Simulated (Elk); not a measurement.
An Elk run on Pb with settings drawn from a wide range, so not all are converged; totals and levels move with the basis, and no second program has checked them. These are results of DFT, PBE, all-electron APW+lo, Dirac cores, scalar-relativistic bands (Elk 11.2.3 with local patches), not measurements. Elk's input is in atomic units.

Command: `OMP_NUM_THREADS=1 elk` The run took 33 s on 1 thread of Arm Neoverse V1, with other jobs on the host, peak memory 0.11 GiB.

```
tasks
  0
  110
  115
  10

xctype
  20

rgkmax
  5.5

gmaxvr
  14

lmaxapw
  8

lmaxo
  8

lmaxi
  3

nrmtscf
  2.5

nempty
  8

epspot
  1e-05

epsengy
  0.0001

maxscl
  100

swidth
  0.002

stype
  0

lradstp
  4

mixtype
  3

hmaxvr
  6

nxoapwlo
  1

tforce
  .true.

sppath
  './'

avec
  0.00000000000 6.58428816317 6.58428816317
  6.58428816317 0.00000000000 6.58428816317
  6.58428816317 6.58428816317 0.00000000000

atoms
  1
  'Pb.in'
  2
  0.000000000000 0.000000000000 0.000000000000   0.000 0.000 0.000
  0.250000000000 0.250000000000 0.250000000000   0.000 0.000 0.000

ngridk
  8 8 8

wplot
  120 100 1
  -0.55 0.3
```

Muffin-tin radii in the species files: Pb 2.60 bohr.

Structure from Materials Project entry mp-1247117 (possibly hypothetical), not relaxed further. The listed cell was then made from it by scaling, straining or moving an atom.

Spin–orbit coupling is left out, though it moves levels of the heavy atoms by tenths of an eV or more.

Question: What does the run give?

Answer: It converged; total energy -41857.0038 Ha, charge error 0.0060 e; sphere charges Pb1 79.84, Pb2 79.84 e; gap none; Pb1 core levels 1s 87977.7, 2s 15718.3, 2p1/2 15092.4, 2p3/2 12902.4, 3s 3769.5, 3p1/2 3487.5, 3p3/2 2998.9, 3d3/2 2536.4, 3d5/2 2432.4, 4s 850.1, 4p1/2 728.1, 4p3/2 608.5, 4d3/2 410.1, 4d5/2 387.8, 4f5/2 131.0, 4f7/2 126.0, 5s 139.4, 5p1/2 97.8, 5p3/2 75.5 eV below the Fermi level; 13 SCF iterations.
